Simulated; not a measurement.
Na2Te (Fm-3m) from a database structure, relaxed with r2SCAN: the symmetry is Fm-3m (No. 225, cubic); conventional cell a = 7.278 Å, 32.13 Å³ an atom. Around Na lie 4 Te at 3.15 Å; around Te lie 8 Na at 3.15 Å. One-shot G0W0@r2SCAN on a 4×4×4 mesh (contour deformation, no spin-orbit coupling), from an r2SCAN gap of 2.666 eV over the mesh points (the G0W0 gap is direct on the mesh); the number N of bands summed and the screening cutoff rise together. The values are computed, spin-unpolarised, and not measurements.

```
  N  cutoff (eV)  1000/N  G0W0 gap (eV)
304          120   3.289          3.776
731          220   1.368          3.831
```

**Lay a straight line in 1000/N through these rows.** The slope is -0.0286 eV per unit of 1000/N and the intercept 3.870 eV.

**Predict the gap at N = 1329 (300 eV).** 3.870 + (-0.0286) × 0.752 = 3.848 eV; the run gives 3.849 eV, +0.001 eV from the line.

**With that run's result added, what limit do the last two rows suggest?** Their slope is (3.849 − 3.831)/(0.752 − 1.368) = -0.0292, which meets 1/N = 0 at 3.87 eV, against 3.870 eV from the first line. The two lines nearly agree; the k mesh isn't extrapolated.

No spin-orbit coupling is included; it can move band edges with weight on the heavy atoms by tenths of an eV.

Timing: 3 timed runs behind this (inputs of 3 atoms) took 14 to 39 s of wall time each, on one NVIDIA H100 GPU, with 2 threads of AMD EPYC 7R13 (Zen 3). The hosts were shared with other jobs. The program was a development build.
